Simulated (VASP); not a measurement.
# TlBr: restarted molecular dynamics, 2 variants

TlBr, Pm-3m (no. 221), 8 atoms in the cell. PBE, molecular dynamics; PAW potentials Tl, Br (PBE set).

| Restart from | Temperature at the end (K) | The same without a restart (K) | Potential energy at the end (eV/atom) | The same without a restart (eV/atom) | Electronic steps in the first step after the restart | Time (s) |
|---|---|---|---|---|---|---|
| CONTCAR with velocities, WAVECAR read | 676.0 | 676.0 | -2.73424 | -2.73424 | 4 | 171 |
| CONTCAR with velocities, no WAVECAR | 676.0 | 676.0 | -2.73423 | -2.73424 | 14 | 180 |

Limits: 180 fs of 8 atoms are too short for converged averages; the cell is only 4.0 Å across, so each atom moves in step with near copies of itself.

## Input of the first row

INCAR.step1:
```
GGA = PE ; PREC = Normal
ENCUT = 220 ; EDIFF = 1E-6
NELMIN = 4 ; NELM = 60
ALGO = Normal ; LREAL = Auto
LASPH = T ; ISMEAR = 0
SIGMA = 0.05 ; ISYM = 0
LWAVE = T ; LCHARG = F
IBRION = 0 ; NSW = 30
POTIM = 3.0 ; TEBEG = 600
ISIF = 2 ; RANDOM_SEED = 667476 0 0
MDALGO = 4 ; NHC_NCHAINS = 3
NHC_PERIOD = 30 ; KPAR = 2
```

INCAR.step2, as INCAR.step1 but for:
```
- LWAVE = T
+ LWAVE = F
```

KPOINTS:
```
k-points
0
Gamma
  3 3 1
```

POSCAR.step1:
```
TlBr
1.0
    3.9800000000      0.0000000000      0.0000000000
    0.0000000000      3.9800000000      0.0000000000
    0.0000000000      0.0000000000     15.9200000000
Tl Br
4 4
Direct
    0.0000000000      0.0000000000      0.0000000000
    0.0000000000      0.0000000000      0.2500000000
    0.0000000000      0.0000000000      0.5000000000
    0.0000000000      0.0000000000      0.7500000000
    0.5000000000      0.5000000000      0.1250000000
    0.5000000000      0.5000000000      0.3750000000
    0.5000000000      0.5000000000      0.6250000000
    0.5000000000      0.5000000000      0.8750000000
```

Commands (each step's output is kept before the next begins):
```
cat potpaw_PBE.64/Tl/POTCAR potpaw_PBE.64/Br/POTCAR > POTCAR
cp INCAR.step1 INCAR
cp POSCAR.step1 POSCAR
mpirun -np 2 vasp_std > vasp.out
cp CONTCAR POSCAR
cp INCAR.step2 INCAR
mpirun -np 2 vasp_std > vasp.out
```

Changes of the last row against the first:
```
(step 1)
- LWAVE = True
+ LWAVE = False
```

VASP 6.6.1 took 171 s on 2 cores (AMD EPYC 7R13 (Zen 3)), a shared host.
